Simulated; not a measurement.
Si: Tl on a Si site

Computed with DFT PBEsol, scalar-relativistic, plane waves, PAW. Settings: 420 eV cutoff, 3×3×3 k-mesh, Gaussian smearing of 0.02 eV, collinear spin in charge 0 alone.

Host crystal, relaxed:

```
Si
1.0
     0.00000    2.71692    2.71692
     2.71692    0.00000    2.71692
     2.71692    2.71692    0.00000
Si
2
Direct
  0.75000 0.75000 0.75000
  0.50000 0.50000 0.50000
```

Supercell of 32 atoms, rows in host cell vectors: 1 1 1; 1 -3 1; 1 1 -3. Atoms relax at the host's cell from a start displaced at random by 0.06 Å near the defect, so other minima may exist. The cell is small, so energies carry finite-size errors of tenths of an eV. The host's Kohn–Sham gap is 0.46 eV. Atoms are taken from and returned to the elements' standard states. Charged cells are corrected for image charges with the computed static dielectric tensor (mean 13.3) and aligned with the host's potential at far atoms (alignment terms reach 0.39 eV; the program doubts the alignment in some charges, where it is up to 0.39 eV). No band-filling term is added, and the Fermi level counts from the host's valence band top.

Spin-orbit coupling is left out, which matters for the bands and energies of heavy elements. Starting moments were lost in some runs.

Defect: Tl on a Si site at (0.750, 0.750, 0.750) of the host cell.

Q: What is the formation energy of the neutral defect?

A: 1.83 eV.

Q: Does the neutral defect carry a moment, and how do its surroundings relax?

A: It adds no moment. The nearest neighbours before are 4 Si at 2.35 Å; after relaxation the atoms near the site are 4 Si at 2.53 Å; the largest move is 0.18 Å.

Q: Charges 0, -1 were computed. Which is stable where in the gap?

A: Among the charges computed the stable one is 0 at the valence band top, changing to -1 at 0.27 eV. In charge 0 the cell has partly filled bands: a level of the defect may be part filled, the carrier may sit in the host's bands, or levels may cross between the k points, so transitions that involve it are doubtful. Without the alignment that the program doubts, the level (0/-1) would lie at 0.65 eV, outside the gap, so these runs don't decide whether the defect changes charge there. Levels between neighbouring charges: (0/-1) 0.27 eV.

Cost: 3 runs of about 34 core-minutes in all, on Intel Xeon Processor @ 2.70GHz (shared hosts).